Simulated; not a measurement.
# Rb2ThF6 (database structure): how the settings move a single-point run

Question: which choices in the input matter for Rb2ThF6 (database structure)?

Program: an electronic-structure code. Level of theory: reference: DFT r2SCAN, plane waves, PAW, scalar-relativistic, no spin polarisation. These are calculated values, not measurements.

1 further run of the same task is left out (set aside as unsound or not needed).

## Step 1: The system as given

It takes space group P-62m (No. 189, hexagonal). The conventional cell has a = 6.883 Å, b = 6.883 Å, c = 3.849 Å, α = 90.00°, β = 90.00°, γ = 120.00°. Around F (site symmetry m2m) lie 2 Th at 2.45 Å and 2 Rb at 2.77 Å. Around Rb (site symmetry -6) lie 9 F at 2.77 to 2.93 Å. F (site symmetry m2m) is surrounded by 1 Th at 2.48 Å and 4 Rb at 2.93 Å. Around Th (site symmetry -62m) lie 9 F at 2.45 to 2.48 Å.

Structure file:

```cif
data_structure
_symmetry_space_group_name_H-M 'P 1'
_symmetry_Int_Tables_number 1
_cell_length_a 6.8833
_cell_length_b 6.8833
_cell_length_c 3.8486
_cell_angle_alpha 90.000
_cell_angle_beta 90.000
_cell_angle_gamma 60.000
_cell_volume 157.92
loop_
_atom_site_label
_atom_site_type_symbol
_atom_site_fract_x
_atom_site_fract_y
_atom_site_fract_z
_atom_site_occupancy
F1 F 0.22000 0.78000 0.50000 1
F2 F 0.78000 0.00000 0.50000 1
F3 F 0.00000 0.22000 0.50000 1
Rb1 Rb 0.33330 0.33340 0.50000 1
Rb2 Rb 0.66670 0.66660 0.50000 1
F4 F 0.64000 0.36000 0.00000 1
F5 F 0.36000 0.00000 0.00000 1
F6 F 0.00000 0.64000 0.00000 1
Th1 Th 0.00000 0.00000 0.00000 1
```

## Step 2: Baseline

Contents of input.yaml:

```yaml
crystal:
  lattice:
    - [3.441675, 5.961152, 0.0]
    - [-3.441675, 5.961152, 0.0]
    - [0.0, 0.0, 3.848647]
  atoms:
    - { symbol: F, position: [0.22, 0.78, 0.5] }
    - { symbol: F, position: [0.78, 0.0, 0.5] }
    - { symbol: F, position: [0.0, 0.22, 0.5] }
    - { symbol: Rb, position: [0.3333, 0.3334, 0.5] }
    - { symbol: Rb, position: [0.6667, 0.6666, 0.5] }
    - { symbol: F, position: [0.64, 0.36, 0.0] }
    - { symbol: F, position: [0.36, 0.0, 0.0] }
    - { symbol: F, position: [0.0, 0.64, 0.0] }
    - { symbol: Th, position: [0.0, 0.0, 0.0] }
  symmetry: { tolerance: 0.0003 }
kpoints:
  mp_grid: { grid: [3, 3, 5], shift: [0, 0, 0] }
magnetization:
  spin_polarized: false
scf:
  occupations: { method: gaussian, width: 0.012 }
hamiltonian:
  pseudopotentials: { kind: paw }
  xc: r2scan
basis:
  ecutwfc: 500
output:
  forces: true
  stress: true
  eigenvalues: true
```

Started as:

```bash
> dft run input.yaml --threads 1 --pin off --max-ram 2560MiB --backend cpu --events-out ev --progress --plain --runs-dir out
```

## Step 3: Changed: xc pbesol

input.yaml, as its differences from that of step 2:

```diff
@@ -24,3 +24,3 @@
   pseudopotentials: { kind: paw }
-  xc: r2scan
+  xc: pbesol
 basis:
@@ -31 +31,5 @@
   eigenvalues: true
+  write_density: true
+  write_potential: true
+  elf: true
+  volumetric_format: npy
```

## Step 4: Changing settings: mp_grid.grid [4, 4, 8], dr2_threshold 1.0e-08, xc pbesol

input.yaml, as its differences from that of step 2:

```diff
@@ -17,3 +17,3 @@
 kpoints:
-  mp_grid: { grid: [3, 3, 5], shift: [0, 0, 0] }
+  mp_grid: { grid: [4, 4, 8], shift: [0, 0, 0] }
 magnetization:
@@ -22,5 +22,6 @@
   occupations: { method: gaussian, width: 0.012 }
+  convergence: { dr2_threshold: 1.0e-08 }
 hamiltonian:
   pseudopotentials: { kind: paw }
-  xc: r2scan
+  xc: pbesol
 basis:
```

## Step 5: Variant: dispersion d4

input.yaml, as its differences from that of step 2:

```diff
@@ -25,2 +25,3 @@
   xc: r2scan
+  dispersion: d4
 basis:
@@ -31 +32,5 @@
   eigenvalues: true
+  write_density: true
+  write_potential: true
+  elf: true
+  volumetric_format: npy
```

Before running it: what results should come out? Wanted: for each run, ending; energy change; pressure; gap; force.

The runs gave:

| run | ending | energy change | pressure (GPa) | gap (eV) | force (eV/Å) | cycles | time |
| --- | --- | --- | --- | --- | --- | --- | --- |
| reference | converged | 0 | -4.7 | 6.21 | 1.35 | 8 | 15 s |
| 1: xc pbesol | converged | not comparable | -5.7 | 5.54 | 1.42 | 8 | 11 s |
| 2: mp_grid.grid [4, 4, 8], dr2_threshold 1.0e-08, xc pbesol | converged | not comparable | -5.7 | 5.51 | 1.42 | 8 | 14 s |
| 3: dispersion d4 | converged | -41.5 meV/atom (offset of the dispersion model) | -5.1 | 6.21 | 1.35 | 8 | 18 s |

Times don't compare one to one where runs were asked for different outputs or read a saved state (see the inputs); cycles may leave out searches for a lower state.

Residual by cycle in the longest SCF loop of each run; runs are numbered as in the table. The quantity is the density residual dr2, in eV.

| cycle | reference | run 1 | run 2 | run 3 |
| --- | --- | --- | --- | --- |
| 1 | 0.234 | 0.2 | 0.2 | 0.234 |
| 2 | 0.0188 | 0.0103 | 0.0103 | 0.0188 |
| 3 | 0.0038 | 0.001 | 0.001 | 0.0038 |
| 4 | 1.3e-4 | 1.3e-4 | 1.3e-4 | 1.3e-4 |
| 5 | 3.9e-5 | 1.1e-5 | 1.1e-5 | 3.9e-5 |
| 6 | 2.2e-6 | 8.2e-7 | 8.0e-7 | 2.2e-6 |
| 7 | 5.9e-7 | 1.4e-7 | 1.5e-7 | 5.9e-7 |
| 8 | 1.4e-8 | 3.3e-9 | 3.4e-9 | 1.4e-8 |

**Reading.** The pressure spans -5.7 to -4.7 GPa over the reference and the converged variants. The gap spans 5.51 to 6.21 eV over the reference and the converged variants (gaps read on unlike meshes, which can miss the band edges). The gap of the reference lacks spin-orbit coupling, though the cell holds Th.

The reference is no final answer either: spin-orbit coupling, which can shrink the gap with elements this heavy, is left out.

These are semilocal Kohn-Sham gaps, which aren't the measured quantity. Such gaps usually fall short of the measured ones.

Timing: 4 timed runs behind this (inputs of 9 atoms) took 11 to 18 s of wall time each, on one thread of Intel Xeon Platinum 8259CL (Skylake/Cascade Lake). The hosts were shared, so the times are rough. The program was a development build.
